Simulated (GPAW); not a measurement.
# TiRu (Pm-3m) in GPAW: further runs, part 2 of 3

GPAW 26.7.0.

## 3. Phonons, PBE+D3

Input file run.py:

```python
import json
import numpy as np
from ase import Atoms
from ase.calculators.mixing import SumCalculator
from ase.constraints import FixSymmetry
from ase.filters import FrechetCellFilter
from ase.io import read, write
from ase.optimize import BFGS
from dftd3.ase import DFTD3
from phonopy import Phonopy
from phonopy.structure.atoms import PhonopyAtoms
from gpaw import GPAW, PW

atoms = read('TiRu.xyz')

calc = GPAW(mode=PW(600),
            xc='PBE',
            kpts={'size': (9, 9, 9), 'gamma': True},
            occupations={'name': 'fermi-dirac', 'width': 0.05},
            nbands=27,
            convergence={'density': 1e-06, 'eigenstates': 1e-09},
            maxiter=150,
            txt='gpaw.txt')
atoms.calc = SumCalculator([calc, DFTD3(method='pbe', damping='d3zero')])
atoms.set_constraint(FixSymmetry(atoms))
BFGS(FrechetCellFilter(atoms), trajectory='relax.traj', logfile='-').run(fmax=0.005, steps=40)
atoms.set_constraint()
energy = atoms.get_potential_energy()
forces = atoms.get_forces()
stress = atoms.get_stress()
calc.write('gs.gpw')
write('result.traj', atoms)
print('Cell:', atoms.cell.cellpar().round(4))
print(atoms.get_scaled_positions().round(5))

def force_constants(scale):
    unit = PhonopyAtoms(symbols=atoms.get_chemical_symbols(), cell=atoms.cell[:] * scale**(1 / 3),
                        scaled_positions=atoms.get_scaled_positions())
    ph = Phonopy(unit, supercell_matrix=np.diag([1, 1, 1]), primitive_matrix=np.eye(3), symprec=1e-4)
    ph.generate_displacements(distance=0.03)
    forces = []
    for i, sc in enumerate(ph.supercells_with_displacements):
        a = Atoms(sc.symbols, cell=sc.cell, scaled_positions=sc.scaled_positions, pbc=True)
        c = GPAW(mode=PW(510),
                 xc='PBE',
                 kpts={'size': (9, 9, 9), 'gamma': True},
                 occupations={'name': 'fermi-dirac', 'width': 0.05},
                 nbands=27,
                 convergence={'density': 1e-06, 'eigenstates': 1e-09},
                 maxiter=150,
                 txt=f'disp-{scale:.3f}-{i:02d}.txt')
        a.calc = SumCalculator([c, DFTD3(method='pbe', damping='d3zero')])
        f = a.get_forces()
        forces.append(f - f.mean(axis=0))
        print(f'displacement {i}: drift', f.mean(axis=0).round(5), flush=True)
    ph.forces = forces
    ph.produce_force_constants()
    ph.symmetrize_force_constants()
    return ph

qpoints = [[0.0, 0.0, 0.0]]
results = {}
for scale in [1.0]:
    ph = force_constants(scale)
    ph.run_qpoints(qpoints)
    nu = ph.qpoints.frequencies * 33.35641  # THz to cm^-1
    results[f'{scale:.3f}'] = nu.tolist()
    for qp, f in zip(qpoints, nu):
        print(scale, np.round(qp, 4), f.round(2))
json.dump(results, open('phonons.json', 'w'))
```

Input file TiRu.xyz:

```xyz
2
Lattice="3.0670000000 0.0000000000 0.0000000000 0.0000000000 3.0670000000 0.0000000000 0.0000000000 0.0000000000 3.0670000000" Properties=species:S:1:pos:R:3 pbc="T T T"
Ru     0.0000000000      0.0000000000      0.0000000000
Ti     1.5335000000      1.5335000000      1.5335000000
```

Potentials or basis: GPAW PAW data sets (gpaw-data 1.2.1), pw.

Run with:

```console
$ OMP_NUM_THREADS=1 python run.py
```

gpaw.txt:

```text
__  _  _
 | _ |_)|_||  |
 |__||  | ||/\| - 26.7.0

Input parameters:
  mode=PW(ecut=600.0),
  convergence={'density': 1e-06, 'eigenstates': 1e-09},
  kpts=MonkhorstPack(size=(9, 9, 9), gamma=True),
  maxiter=150,
  nbands=27,
  occupations=Occupations(name='fermi-dirac', width=0.05),
  xc=XC(name='PBE')

Diagonalizing LCAO Hamiltonian
Converting LCAO to pw mode
   .-------.
  /|       |
 * |       |
 | |  Ti   |
 | .-------.
 |/       /
 Ru------*

Atoms  # Å, Bohr magnetons
|   | symbol |        x |        y |        z |    initial magnetic moments |
|---|--------|----------|----------|----------|-----------------------------|
| 0 |     Ru | 0.000000 | 0.000000 | 0.000000 | ( 0.0000,  0.0000,  0.0000) |
| 1 |     Ti | 1.533500 | 1.533500 | 1.533500 | ( 0.0000,  0.0000,  0.0000) |

Unit cell  # Å
| periodic |        x |        y |        z |  lengths |    angles |
|----------|----------|----------|----------|----------|-----------|
|      yes | 3.067000 | 0.000000 | 0.000000 | 3.067000 | 90.000000 |
|      yes | 0.000000 | 3.067000 | 0.000000 | 3.067000 | 90.000000 |
|      yes | 0.000000 | 0.000000 | 3.067000 | 3.067000 | 90.000000 |

Number of symmetries: 48
Symmetry operations  # r_c * U_cc + t_c -> r_c
|    | kind |            matrix            |
|----|------|------------------------------|
|  0 |  E   |  1, 0, 0,  0, 1, 0,  0, 0, 1 |
|  1 |  σ   |  1, 0, 0,  0, 1, 0,  0, 0,-1 |
|  2 |  σ   |  1, 0, 0,  0, 0, 1,  0, 1, 0 |
|  3 |  C4  |  1, 0, 0,  0, 0, 1,  0,-1, 0 |
|  4 |  C4  |  1, 0, 0,  0, 0,-1,  0, 1, 0 |
|  5 |  σ   |  1, 0, 0,  0, 0,-1,  0,-1, 0 |
|  6 |  σ   |  1, 0, 0,  0,-1, 0,  0, 0, 1 |
|  7 |  C2  |  1, 0, 0,  0,-1, 0,  0, 0,-1 |
|  8 |  σ   |  0, 1, 0,  1, 0, 0,  0, 0, 1 |
|  9 |  C2  |  0, 1, 0,  1, 0, 0,  0, 0,-1 |
| 10 |  C3  |  0, 1, 0,  0, 0, 1,  1, 0, 0 |
| 11 |  S6  |  0, 1, 0,  0, 0, 1, -1, 0, 0 |
| 12 |  S6  |  0, 1, 0,  0, 0,-1,  1, 0, 0 |
| 13 |  C3  |  0, 1, 0,  0, 0,-1, -1, 0, 0 |
[... 167 lines left out ...]
SCF iterations
|iter     | |      energy | eigst |  dens |
|---------|-|-------------|-------|-------|
|iter:   1| |  -19.158471 | +0.13 |       |
|iter:   2| |  -18.586390 | -2.42 | -1.05 |
|iter:   3| |  -17.786299 | -1.96 | -1.13 |
|iter:   4| |  -17.595590 | -2.17 | -1.44 |
|iter:   5| |  -17.596866 | -4.13 | -2.03 |
|iter:   6| |  -17.598156c| -3.68 | -2.22 |
|iter:   7| |  -17.598184c| -5.94 | -3.56 |
|iter:   8| |  -17.598183c| -6.83 | -3.77 |
|iter:   9| |  -17.598185c| -8.05 | -4.47 |
|iter:  10| |  -17.598185c|-10.03c| -5.36 |
|iter:  11| |  -17.598185c| -9.48c| -5.76 |
|iter:  12| |  -17.598185c|-10.70c| -7.21c|

Converged in 12 steps
Energy contributions relative to reference atoms: (reference = -146469.139265)

Energy contributions:
  Kinetic:           5.099601
  Coulomb:          -9.122502
  Zero:             -0.077443
  External:          0.000000
  Xc:              -13.496489
  Entropy:          -0.002702
  Spinorbit:         0.000000
  ----------------------------
  Free energy:     -17.599535
  Extrapolated:    -17.598185
[... 50 lines left out ...]
Atoms  # Å, Bohr magnetons
|   | symbol |        x |        y |        z |    initial magnetic moments |
|---|--------|----------|----------|----------|-----------------------------|
| 0 |     Ru | 0.000000 | 0.000000 | 0.000000 | ( 0.0000,  0.0000,  0.0000) |
| 1 |     Ti | 1.528459 | 1.528459 | 1.528459 | ( 0.0000,  0.0000,  0.0000) |

Unit cell  # Å
| periodic |        x |        y |        z |  lengths |    angles |
|----------|----------|----------|----------|----------|-----------|
|      yes | 3.056918 | 0.000000 | 0.000000 | 3.056918 | 90.000000 |
|      yes | 0.000000 | 3.056918 | 0.000000 | 3.056918 | 90.000000 |
|      yes | 0.000000 | 0.000000 | 3.056918 | 3.056918 | 90.000000 |

Number of symmetries: 48
Symmetry operations  # r_c * U_cc + t_c -> r_c
|    | kind |            matrix            |
|----|------|------------------------------|
|  0 |  E   |  1, 0, 0,  0, 1, 0,  0, 0, 1 |
|  1 |  σ   |  1, 0, 0,  0, 1, 0,  0, 0,-1 |
|  2 |  σ   |  1, 0, 0,  0, 0, 1,  0, 1, 0 |
|  3 |  C4  |  1, 0, 0,  0, 0, 1,  0,-1, 0 |
|  4 |  C4  |  1, 0, 0,  0, 0,-1,  0, 1, 0 |
|  5 |  σ   |  1, 0, 0,  0, 0,-1,  0,-1, 0 |
|  6 |  σ   |  1, 0, 0,  0,-1, 0,  0, 0, 1 |
|  7 |  C2  |  1, 0, 0,  0,-1, 0,  0, 0,-1 |
|  8 |  σ   |  0, 1, 0,  1, 0, 0,  0, 0, 1 |
|  9 |  C2  |  0, 1, 0,  1, 0, 0,  0, 0,-1 |
| 10 |  C3  |  0, 1, 0,  0, 0, 1,  1, 0, 0 |
| 11 |  S6  |  0, 1, 0,  0, 0, 1, -1, 0, 0 |
| 12 |  S6  |  0, 1, 0,  0, 0,-1,  1, 0, 0 |
| 13 |  C3  |  0, 1, 0,  0, 0,-1, -1, 0, 0 |
[... 167 lines left out ...]
SCF iterations
|iter     | |      energy | eigst |  dens |
|---------|-|-------------|-------|-------|
|iter:   1| |  -17.597513 | -2.29 |       |
|iter:   2| |  -17.594365 | -4.73 | -2.16 |
|iter:   3| |  -17.590196c| -4.31 | -2.26 |
|iter:   4| |  -17.589193c| -4.37 | -2.58 |
|iter:   5| |  -17.589347c| -6.20 | -3.23 |
|iter:   6| |  -17.589444c| -5.79 | -3.32 |
|iter:   7| |  -17.589444c| -8.12 | -4.32 |
|iter:   8| |  -17.589443c| -8.56 | -4.50 |
|iter:   9| |  -17.589443c|-10.05c| -5.85 |
|iter:  10| |  -17.589443c|-10.66c| -6.29c|

Converged in 10 steps
Energy contributions relative to reference atoms: (reference = -146469.139265)

Energy contributions:
  Kinetic:           6.533464
  Coulomb:         -10.254014
  Zero:             -0.080213
  External:          0.000000
  Xc:              -13.787281
  Entropy:          -0.002799
  Spinorbit:         0.000000
  ----------------------------
  Free energy:     -17.590842
  Extrapolated:    -17.589443
[... 31 lines left out ...]
Stress tensor  # eV/Ang^3
|         x |         y |         z |
|-----------|-----------|-----------|
| -0.033769 |  0.000000 |  0.000000 |
|  0.000000 | -0.033769 |  0.000000 |
|  0.000000 |  0.000000 | -0.033769 |

Forces  # eV/Ang
|        x |        y |       z |
|----------|----------|---------|
| -0.00000 | -0.00000 | 0.00000 |  # Ru   0
|  0.00000 |  0.00000 | 0.00000 |  # Ti   1

Interpolating wave functions to new cell

            Ti

       Ru

Atoms  # Å, Bohr magnetons
|   | symbol |        x |        y |        z |    initial magnetic moments |
|---|--------|----------|----------|----------|-----------------------------|
| 0 |     Ru | 0.000000 | 0.000000 | 0.000000 | ( 0.0000,  0.0000,  0.0000) |
| 1 |     Ti | 1.521321 | 1.521321 | 1.521321 | ( 0.0000,  0.0000,  0.0000) |

Unit cell  # Å
| periodic |         x |        y |         z |  lengths |    angles |
|----------|-----------|----------|-----------|----------|-----------|
|      yes |  3.042641 | 0.000000 | -0.000000 | 3.042641 | 90.000000 |
|      yes | -0.000000 | 3.042641 | -0.000000 | 3.042641 | 90.000000 |
|      yes |  0.000000 | 0.000000 |  3.042641 | 3.042641 | 90.000000 |

Number of symmetries: 48
Symmetry operations  # r_c * U_cc + t_c -> r_c
|    | kind |            matrix            |
|----|------|------------------------------|
|  0 |  E   |  1, 0, 0,  0, 1, 0,  0, 0, 1 |
|  1 |  σ   |  1, 0, 0,  0, 1, 0,  0, 0,-1 |
|  2 |  σ   |  1, 0, 0,  0, 0, 1,  0, 1, 0 |
|  3 |  C4  |  1, 0, 0,  0, 0, 1,  0,-1, 0 |
|  4 |  C4  |  1, 0, 0,  0, 0,-1,  0, 1, 0 |
|  5 |  σ   |  1, 0, 0,  0, 0,-1,  0,-1, 0 |
|  6 |  σ   |  1, 0, 0,  0,-1, 0,  0, 0, 1 |
|  7 |  C2  |  1, 0, 0,  0,-1, 0,  0, 0,-1 |
|  8 |  σ   |  0, 1, 0,  1, 0, 0,  0, 0, 1 |
|  9 |  C2  |  0, 1, 0,  1, 0, 0,  0, 0,-1 |
| 10 |  C3  |  0, 1, 0,  0, 0, 1,  1, 0, 0 |
| 11 |  S6  |  0, 1, 0,  0, 0, 1, -1, 0, 0 |
| 12 |  S6  |  0, 1, 0,  0, 0,-1,  1, 0, 0 |
| 13 |  C3  |  0, 1, 0,  0, 0,-1, -1, 0, 0 |
[... 245 lines left out ...]
Atoms  # Å, Bohr magnetons
|   | symbol |        x |        y |        z |    initial magnetic moments |
|---|--------|----------|----------|----------|-----------------------------|
| 0 |     Ru | 0.000000 | 0.000000 | 0.000000 | ( 0.0000,  0.0000,  0.0000) |
| 1 |     Ti | 1.521537 | 1.521537 | 1.521537 | ( 0.0000,  0.0000,  0.0000) |

Unit cell  # Å
| periodic |         x |         y |         z |  lengths |    angles |
|----------|-----------|-----------|-----------|----------|-----------|
|      yes |  3.043073 |  0.000000 | -0.000000 | 3.043073 | 90.000000 |
|      yes | -0.000000 |  3.043073 |  0.000000 | 3.043073 | 90.000000 |
|      yes |  0.000000 | -0.000000 |  3.043073 | 3.043073 | 90.000000 |

Number of symmetries: 48
Symmetry operations  # r_c * U_cc + t_c -> r_c
|    | kind |            matrix            |
|----|------|------------------------------|
|  0 |  E   |  1, 0, 0,  0, 1, 0,  0, 0, 1 |
|  1 |  σ   |  1, 0, 0,  0, 1, 0,  0, 0,-1 |
|  2 |  σ   |  1, 0, 0,  0, 0, 1,  0, 1, 0 |
|  3 |  C4  |  1, 0, 0,  0, 0, 1,  0,-1, 0 |
|  4 |  C4  |  1, 0, 0,  0, 0,-1,  0, 1, 0 |
|  5 |  σ   |  1, 0, 0,  0, 0,-1,  0,-1, 0 |
|  6 |  σ   |  1, 0, 0,  0,-1, 0,  0, 0, 1 |
|  7 |  C2  |  1, 0, 0,  0,-1, 0,  0, 0,-1 |
|  8 |  σ   |  0, 1, 0,  1, 0, 0,  0, 0, 1 |
|  9 |  C2  |  0, 1, 0,  1, 0, 0,  0, 0,-1 |
| 10 |  C3  |  0, 1, 0,  0, 0, 1,  1, 0, 0 |
| 11 |  S6  |  0, 1, 0,  0, 0, 1, -1, 0, 0 |
| 12 |  S6  |  0, 1, 0,  0, 0,-1,  1, 0, 0 |
| 13 |  C3  |  0, 1, 0,  0, 0,-1, -1, 0, 0 |
[... 232 lines left out ...]
Forces  # eV/Ang
|        x |        y |        z |
|----------|----------|----------|
|  0.00000 | -0.00000 |  0.00000 |  # Ru   0
| -0.00000 | -0.00000 | -0.00000 |  # Ti   1

# Writing to gs.gpw (mode='')
```

Run time: 98 s. Hardware: 1 thread of Arm Neoverse V2, shared host; peak memory 0.3 GiB.

What came out:

* Free energy: -18.8048 eV
* Relaxed volume: 14.09 Å³/atom
* Relaxed cell: a = 3.043 Å, b = 3.043 Å, c = 3.043 Å, α = 90.00°, β = 90.00°, γ = 90.00°
* Space group after relaxing (to 0.05 Å): Pm-3m (No. 221)
* Pressure after relaxing: 0.0 GPa
* Band gap on the k mesh: none (metal or under the smearing width)
* Highest phonon frequency at Γ: 227 cm⁻¹
* Dispersion energy per atom: -0.616 eV

Final structure:
```xyz
2
Lattice="3.0431 0.0000 0.0000 0.0000 3.0431 0.0000 0.0000 0.0000 3.0431" Properties=species:S:1:pos:R:3 pbc="T T T"
Ru    0.0000    0.0000    0.0000
Ti    1.5215    1.5215    1.5215
```

Levels at points of the mesh, in eV from the Fermi level:
```csv
k point,band 11,band 12,band 13,band 14,band 15,band 16,band 17,band 18
"(0.00, 0.00, 0.00)",-5.03,-1.47,-1.47,-1.47,1.60,1.60,3.39,3.39
```

Phonon frequencies in cm⁻¹ (negative: imaginary):
| q point | frequencies |
| --- | --- |
| (0.000, 0.000, 0.000) | 0 0 0 227 227 227 |

Caveat: the cutoff is short for stress and forces, so pressures can be off by a GPa or more; pairwise dispersion overbinds metals, which lowers pressure and volume.

(Part 2 of 3 ends here.)
